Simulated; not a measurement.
SrPb: what a set of calculations says

Plane-wave DFT with scalar-relativistic PAW potentials. The crystal relaxes under PBE to Cmcm with a = 5.127 Å, b = 12.417 Å, c = 4.698 Å, 37.39 Å³/atom. No spin polarisation.

```cif
data_structure
_symmetry_space_group_name_H-M 'P 1'
_symmetry_Int_Tables_number 1
_cell_length_a 6.7171
_cell_length_b 6.7171
_cell_length_c 4.6981
_cell_angle_alpha 90.000
_cell_angle_beta 90.000
_cell_angle_gamma 135.127
_cell_volume 149.56
loop_
_atom_site_label
_atom_site_type_symbol
_atom_site_fract_x
_atom_site_fract_y
_atom_site_fract_z
_atom_site_occupancy
Sr1 Sr 0.86653 0.13347 0.75000 1
Sr2 Sr 0.13347 0.86653 0.25000 1
Pb1 Pb 0.58484 0.41516 0.75000 1
Pb2 Pb 0.41516 0.58484 0.25000 1
```

Each line comes from a run of its own, at the level named and at that level's relaxed cell.

- Compression. PBEsol: B0 = 32 GPa, B' = 4.7.
- Surfaces. PBE: (010) Pb 0.80 J/m², work function 4.12 eV.
- Under pressure. PBEsol: at 90 GPa the volume is 48.4 % of its rest value, relaxed within the start's symmetry (group found there: Cmcm).

All values are for 0 K without zero-point motion.

Spin-orbit coupling is left out, which matters for the bands of heavy elements.

Time and hardware: 16 of the runs behind this (inputs of 4 to 8 atoms) took 13 s to 13 min of wall time each (median 5.4 min), on one thread of various AMD EPYC, Arm Neoverse and Intel Xeon processors (where recorded). Some hosts were shared, so the times are rough. The program was a development build.
